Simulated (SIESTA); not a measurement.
The system is RbH.

```
CELL_PARAMETERS angstrom
0.00000 3.01850 3.01850
3.01850 0.00000 3.01850
3.01850 3.01850 0.00000
ATOMIC_POSITIONS crystal
Rb 0.00000 0.00000 0.00000
H 0.50000 0.50000 0.50000
```

Base run:

```yaml
Program: SIESTA 5.4.2
Functional: LDA
Potentials_or_basis: PseudoDojo 0.4 standard (LDA files)
Basis: DZP (energy shift 0.003 Ry; two zetas on semicore shells; d shell added on Rb)
Grid_cutoff: 500 Ry
Energy_shift: 0.003 Ry
k_mesh: 8 × 8 × 8
Occupations: fermi-dirac, width 0.05 eV
Spin: no spin polarisation
```

Its results: band gap on the k mesh 2.54 eV, direct; pressure -1.4 GPa.

Task: The run is repeated on the same cell with these changes: functional from LDA to PBEsol; potentials or basis from PseudoDojo 0.4 standard (LDA files) to PseudoDojo 0.4 standard (PBEsol files). What comes out?

Result: Band gap on the k mesh 2.73 eV, direct; pressure -0.6 GPa.

Caveats: the basis of atomic orbitals isn't converged, which shifts pressures, moduli and gaps.

Wall time of the runs with 2 atoms in the input: LDA band structure, 12 s; PBEsol band structure, 13 s. They ran on one thread of Arm Neoverse V2. Launch command: `siesta RbH.fdf > RbH.out 2>&1`. The times give a sense of scale, and aren't a controlled comparison. The hosts were shared with other jobs.
